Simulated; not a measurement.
Field gradients at the nuclei in NaCaVO4

The cell is a Materials Project structure (computed, not necessarily an observed phase).

```cif
data_structure
_symmetry_space_group_name_H-M 'P 1'
_symmetry_Int_Tables_number 1
_cell_length_a 5.6483
_cell_length_b 5.6483
_cell_length_c 7.1110
_cell_angle_alpha 90.000
_cell_angle_beta 90.000
_cell_angle_gamma 114.478
_cell_volume 206.47
loop_
_atom_site_label
_atom_site_type_symbol
_atom_site_fract_x
_atom_site_fract_y
_atom_site_fract_z
_atom_site_occupancy
Na1 Na 0.50000 0.50000 0.50000 1
Na2 Na 0.50000 0.50000 0.00000 1
Ca3 Ca 0.82723 0.17277 0.75000 1
Ca4 Ca 0.17277 0.82723 0.25000 1
V5 V 0.14749 0.85251 0.75000 1
V6 V 0.85251 0.14749 0.25000 1
O7 O 0.25543 0.19103 0.75000 1
O8 O 0.25321 0.74679 0.55087 1
O9 O 0.80897 0.74457 0.75000 1
O10 O 0.74679 0.25321 0.05087 1
O11 O 0.19103 0.25543 0.25000 1
O12 O 0.25321 0.74679 0.94913 1
O13 O 0.74679 0.25321 0.44913 1
O14 O 0.74457 0.80897 0.25000 1
```

Sites (sets of like atoms) are named by element and the number of their first atom in this list.

Computed with an electronic-structure code: DFT, PBE, plane waves and PAW, scalar-relativistic, 420 eV cutoff, Γ-centred 5×5×3 k-points, Fermi–Dirac smearing 0.02 eV.

Conventions: |V_zz| ≥ |V_yy| ≥ |V_xx|, η = (V_xx − V_yy)/V_zz, C_Q = eQV_zz/h.

Na-23: I = 3/2, Q = 104.0 mb; ⁴³Ca: I = 7/2, Q = -40.80 mb; 51V: I = 7/2, Q = -52.00 mb; ¹⁷O: I = 5/2, Q = -25.58 mb. Quadrupole moments are those of Pyykkö's year-2017 table.

```json
{"site": "Na", "atoms (order as listed)": "1, 2", "first shell": "6 O at 2.37–2.47 Å", "V_xx, V_yy, V_zz (10²¹ V/m²)": "0.23, 0.26, -0.49", "η": "0.07", "C_Q (MHz)": "-1.23"}
{"site": "Ca", "atoms (order as listed)": "3, 4", "first shell": "4 O at 2.27–2.38 Å; also 2 O at 3.27 Å", "V_xx, V_yy, V_zz (10²¹ V/m²)": "0.63, 4.07, -4.70", "η": "0.73", "C_Q (MHz)": "4.64"}
{"site": "V", "atoms (order as listed)": "5, 6", "first shell": "4 O at 1.74–1.75 Å", "V_xx, V_yy, V_zz (10²¹ V/m²)": "-1.03, -1.34, 2.38", "η": "0.13", "C_Q (MHz)": "-2.99"}
{"site": "O7", "atoms (order as listed)": "7, 9, 11, 14", "first shell": "1 V at 1.75 Å; also 1 Ca at 2.38 Å, 2 Na at 2.47 Å", "V_xx, V_yy, V_zz (10²¹ V/m²)": "0.32, 1.44, -1.75", "η": "0.64", "C_Q (MHz)": "1.09"}
{"site": "O8", "atoms (order as listed)": "8, 10, 12, 13", "first shell": "1 V at 1.74 Å; also 1 Ca at 2.27 Å, 1 Na at 2.37 Å", "V_xx, V_yy, V_zz (10²¹ V/m²)": "-0.21, -1.24, 1.45", "η": "0.71", "C_Q (MHz)": "-0.894"}
```

At O8 V_zz points along its bond to V (within 1°).

The largest force is 0.8 eV/Å, so the atoms aren't at the calculated equilibrium and relaxing them would move these values.

Timing: the run behind this (14 atoms in its input) took 8.9 s of wall time on one thread of AMD EPYC 9R45 (Zen 5). The command was `dft run input.yaml --threads 1 --pin off --max-ram 2560MiB --backend cpu --events-out ev --progress --plain --runs-dir out`. The host was shared, so the time is rough. The program was a development build.
